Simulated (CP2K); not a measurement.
W under changes of volume

One of the cells (16.731 Å³/atom); the others are scaled copies at fixed shape and fractional positions:

```
W
1.0
     2.87085    0.00000    0.00000
     1.43543    2.48623    0.00000
     1.43543    0.82874    2.34404
W
1
Direct
  0.00000 0.00000 0.00000
```

This isn't the form of W at room conditions, which is bcc.

```yaml
Program: CP2K 2026.2
Functional: LDA
Potentials_or_basis: GTH_POTENTIALS W GTH-PADE-q14; TZVP-MOLOPT-PBE-GTH basis
Density_cutoff: 6123 eV
k_mesh: 11 × 11 × 11
Occupations: fermi-dirac, width 0.1 eV
Spin: no spin polarisation
```

| volume (Å³/atom) | energy over the lowest point (meV/atom) | pressure (GPa) |
| --- | --- | --- |
| 15.727 | 0.00 | -24.4 |
| 16.062 | 58.68 | -37.7 |
| 16.396 | 151.53 | -47.9 |
| 16.731 | 262.66 | -58.2 |
| 17.065 | 395.39 | -67.8 |
| 17.400 | 546.17 | -76.6 |
| 17.735 | ? | ? |

Question: What does the run at 17.735 Å³/atom give?

Answer: Energy over the lowest point 714.55 meV/atom; pressure -84.5 GPa.

Worked out: A Birch-Murnaghan fit of order 3 (a polynomial in V^(-2/3)) to the other rows has its minimum at 15.33 Å³/atom, just outside them, with B0 = V·E''(V) = 913 GPa and B' = 6.7. It gives 709.04 meV/atom at 17.735 Å³/atom, against the run's 714.55, and -dE/dV = -80.8 GPa, against -84.5.

Energies are extrapolated to zero smearing.

Caveats: the basis of atomic orbitals isn't converged, which shifts pressures, moduli and gaps; the run breaks the cell's symmetry a little (some runs).

Time and hardware: 7 timed runs behind this (LDA single point) needed 78 to 93 s of wall time each (median 82 s), on one thread of Arm Neoverse V2. Launch command: `OMP_NUM_THREADS=1 cp2k.psmp -i w_eos.inp -o w_eos.out`. The hosts were shared with other jobs.
